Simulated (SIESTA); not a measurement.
# MnPd in SIESTA: further runs, part 2 of 2

SIESTA 5.4.2.

**3. Band structure, PBE, non-collinear spin, ferromagnetic start, spin-orbit coupling**

MnPd.fdf

```
SystemName                      MnPd
SystemLabel                     MnPd
NumberOfSpecies                 2
NumberOfAtoms                   8
%block ChemicalSpeciesLabel
  1  46 Pd
  2  25 Mn
%endblock ChemicalSpeciesLabel

UseStructFile                   true

%block kgrid.MonkhorstPack
    6   0   0  0.0
    0   6   0  0.0
    0   0   1  0.0
%endblock kgrid.MonkhorstPack
XC.Functional                   GGA
XC.Authors                      PBE
PAO.BasisSize                   DZP
PAO.EnergyShift                 0.003 Ry
Mesh.Cutoff                     800 Ry
Spin                            spin-orbit
%block DM.InitSpin
    1   0.000     0.00     0.00
    2   3.999    90.00    45.00
    3   0.000     0.00     0.00
    4   3.999    90.00    45.00
    5   0.000     0.00     0.00
    6   3.999    90.00    45.00
    7   0.000     0.00     0.00
    8   3.999    90.00    45.00
%endblock DM.InitSpin
WriteOrbMom                     true
OccupationFunction              FD
ElectronicTemperature           0.05 eV
Slab.DipoleCorrection           vacuum
MaxSCFIterations                200
SCF.MustConverge                false
SCF.Mixer.Method                Pulay
SCF.Mixer.Weight                0.1
SCF.Mixer.History               10
SCF.DM.Tolerance                5.0e-05
SCF.H.Tolerance                 1.0e-03 eV
WriteForces                     true
Charge.Mulliken                 end
BandLinesScale                  ReciprocalLatticeVectors
%block BandLines
    1    0.000000   0.000000   0.000000  \Gamma
   11    0.000000   0.500000   0.000000  X
   11    0.500000   0.500000   0.000000  M
   16    0.000000   0.000000   0.000000  \Gamma
    2    0.000000   0.000000   0.500000  Z
   11    0.000000   0.500000   0.500000  R
   11    0.500000   0.500000   0.500000  A
   16    0.000000   0.000000   0.500000  Z
    1    0.000000   0.500000   0.000000  X
    2    0.000000   0.500000   0.500000  R
    1    0.500000   0.500000   0.000000  M
    2    0.500000   0.500000   0.500000  A
%endblock BandLines
%block PAO.Basis
  Pd 5
  n=4 0 2
    2.822 0.000
  n=5 0 2
    8.738 0.000
  n=4 1 2
    3.234 0.000
  n=5 1 1
    8.738
  n=4 2 2
    5.877 0.000
  Mn 5
  n=3 0 2
    2.732 0.000
  n=4 0 2
    7.626 0.000
  n=3 1 2
    3.070 0.000
  n=4 1 1
    7.626
  n=3 2 2
    5.108 0.000
%endblock PAO.Basis
```

MnPd.STRUCT_IN

```
   3.1101250800     0.0000000000     0.0000000000
   0.0000000000     3.1101250800     0.0000000000
   0.0000000000     0.0000000000    25.8854377800
8
1  46    0.5000000000     0.5000000000     0.2897381943
2  25    0.0000000000     0.0000000000     0.3498129959
1  46    0.5000000000     0.5000000000     0.4098877975
2  25    0.0000000000     0.0000000000     0.4699625992
1  46    0.5000000000     0.5000000000     0.5300374008
2  25    0.0000000000     0.0000000000     0.5901122025
1  46    0.5000000000     0.5000000000     0.6501870041
2  25    0.0000000000     0.0000000000     0.7102618057
```

Potentials or basis: PseudoDojo 0.4 standard (PBE files, fully relativistic), DZP (energy shift 0.003 Ry; two zetas on semicore shells).

Run with:

```bash
siesta MnPd.fdf > MnPd.out 2>&1
```

MnPd.out:

```text
Version         : 5.4.2

[... 6 lines left out ...]
 NOTE: Please see the manual for full details and compatibility measures.

reinit: Reading from file MnPd.fdf

reinit: -----------------------------------------------------------------------
reinit: System Name: MnPd
reinit: -----------------------------------------------------------------------
reinit: System Label: MnPd
reinit: -----------------------------------------------------------------------

NOTE on units for spin output:
{S} is the spin magnetic moment, in units of the Bohr magneton,
assuming a g-factor for the electron spin of exactly 2.
The spin magnetic moment is then numerically equal to the charge inbalance,
in units of electrons, between the spin-up and -down channels.

initatom: Reading input for the pseudopotentials and atomic orbitals ----------
Species number:   1 Atomic number:   46 Label: Pd
Species number:   2 Atomic number:   25 Label: Mn

Ground state valence configuration (from tables):   5s01  5p00  4d09  4f00
Ground state valence configuration (from tables):   4s02  4p00  3d05  4f00

---- Processing specs for species: Pd
Reading pseudopotential information in PSML from:
  Pd.psml
PSML file version: 1.1
Using libxc ids:  101 130
GGA--PBE XC_GGA_X_PBE--XC_GGA_C_PBE pb
Semicore shell(s) with  8 electrons included in the valence for Pd

---- Processing specs for species: Mn
Reading pseudopotential information in PSML from:
[... 1190 lines left out ...]
    2  2 3s         0.03481   0.00414      0.003   0.003   0.000
    2  3 4s         0.35461   0.04441     -0.031  -0.031  -0.000
    2  4 4s        -0.08569   0.04889      0.035   0.035   0.000
    2  5 3py        1.96815   0.00113      0.001   0.001   0.000
    2  6 3pz        1.96773   0.00101      0.001   0.001  -0.000
    2  7 3px        1.96815   0.00113      0.001   0.001   0.000
    2  8 3py        0.04016   0.00139     -0.001  -0.001   0.000
    2  9 3pz        0.04026   0.00118     -0.001  -0.001   0.000
    2 10 3px        0.04016   0.00139     -0.001  -0.001  -0.000
    2 11 4py        0.24382   0.02350      0.017   0.017   0.000
    2 12 4pz        0.31330   0.02379      0.017   0.017  -0.000
    2 13 4px        0.24382   0.02350      0.017   0.017   0.000
    2 14 3dxy       1.18192   0.79928      0.565   0.565  -0.000
    2 15 3dyz       1.16304   0.78650      0.556   0.556  -0.000
    2 16 3dz2       1.06752   0.89626      0.634   0.634  -0.000
    2 17 3dxz       1.16304   0.78650      0.556   0.556  -0.000
[... 70 lines left out ...]
    8 13 4px        0.22276   0.05078      0.036   0.036   0.000
    8 14 3dxy       1.19807   0.76071      0.538   0.538  -0.000
    8 15 3dyz       1.08808   0.86942      0.615   0.615  -0.000
    8 16 3dz2       1.03482   0.91478      0.647   0.647   0.000
    8 17 3dxz       1.08808   0.86942      0.615   0.615  -0.000
    8 18 3dx2-y2    1.03650   0.91040      0.644   0.644  -0.000
    8 19 3dxy      -0.05622   0.03148      0.022   0.022   0.000
    8 20 3dyz      -0.02441   0.00761      0.005   0.005   0.000
    8 21 3dz2      -0.00723   0.01278      0.009   0.009   0.000
    8 22 3dxz      -0.02441   0.00761      0.005   0.005   0.000
    8 23 3dx2-y2   -0.01504   0.00429      0.003   0.003   0.000
    8     Total    14.32168   4.61227      3.261   3.261   0.000

Total             132.00000  17.94183     12.687  12.687  -0.000

Mulliken Atomic Populations:
Atom #   charge [q] valence [e]           S      Sx [e]      Sy [e]      Sz [e]  Species
     1    -0.120949   18.120949    0.184061    0.130151    0.130151    0.000000  Pd
     2     0.571332   14.428668    4.264319    3.015329    3.015329   -0.000000  Mn
     3    -0.864248   18.864248    0.129713    0.091721    0.091721   -0.000000  Pd
     4     0.838703   14.161297    4.221976    2.985388    2.985388   -0.000000  Mn
     5    -0.837189   18.837189    0.142841    0.101004    0.101004    0.000000  Pd
     6     0.827146   14.172854    4.235540    2.994979    2.994979    0.000000  Mn
     7    -1.093111   19.093111    0.151112    0.106852    0.106852   -0.000000  Pd
     8     0.678316   14.321684    4.612265    3.261364    3.261364    0.000000  Mn
 Total    -0.000000               17.941827   12.686788   12.686788   -0.000000

siesta: Electric dipole (a.u.)  =    0.000000    0.000000    0.184796
siesta: Electric dipole (Debye) =    0.000000    0.000000    0.469705

Job completed
```

It took 16 min on 1 thread of Arm Neoverse V2, shared host; peak memory 1.1 GiB.

Results:

```
Free energy            : -26596.1092 eV
Largest force          : 0.551 eV/Å
Band gap on the k mesh : none (metal or under the smearing width)
Net moment             : 17.94 μB per cell
```

Forces in eV/Å, atoms in the order of the input:
```
Pd   0.000  0.000  0.258
Mn   0.000  0.000 -0.365
Pd   0.000  0.000  0.024
Mn   0.000  0.000  0.037
Pd   0.000  0.000  0.095
Mn   0.000  0.000 -0.184
Pd   0.000  0.000  0.551
Mn   0.000  0.000 -0.414
```

Levels at the corners of the path, in eV from the Fermi level:
```csv
point,band 130,band 131,band 132,band 133,band 134,band 135
Γ,-0.96,-0.93,-0.78,-0.54,-0.38,0.18
X,-0.35,-0.25,-0.14,-0.11,-0.07,-0.02
M,-0.06,0.06,0.06,0.16,0.29,0.69
Γ,-0.96,-0.93,-0.78,-0.54,-0.38,0.18
Z,-0.96,-0.93,-0.78,-0.54,-0.38,0.18
R,-0.35,-0.25,-0.14,-0.11,-0.07,-0.02
A,-0.06,0.06,0.06,0.16,0.29,0.69
Z,-0.96,-0.93,-0.78,-0.54,-0.38,0.18
X,-0.35,-0.25,-0.14,-0.11,-0.07,-0.02
R,-0.35,-0.25,-0.14,-0.11,-0.07,-0.02
M,-0.06,0.06,0.06,0.16,0.29,0.69
A,-0.06,0.06,0.06,0.16,0.29,0.69
```

Moments on the atoms (μB; x, y, z):
```
Pd  0.13 0.13 0.00
Mn  3.02 3.02 0.00
Pd  0.09 0.09 0.00
Mn  2.99 2.99 0.00
Pd  0.10 0.10 0.00
Mn  2.99 2.99 0.00
Pd  0.11 0.11 0.00
Mn  3.26 3.26 0.00
```

Caveat: the basis of atomic orbitals isn't converged, which shifts pressures, moduli and gaps.
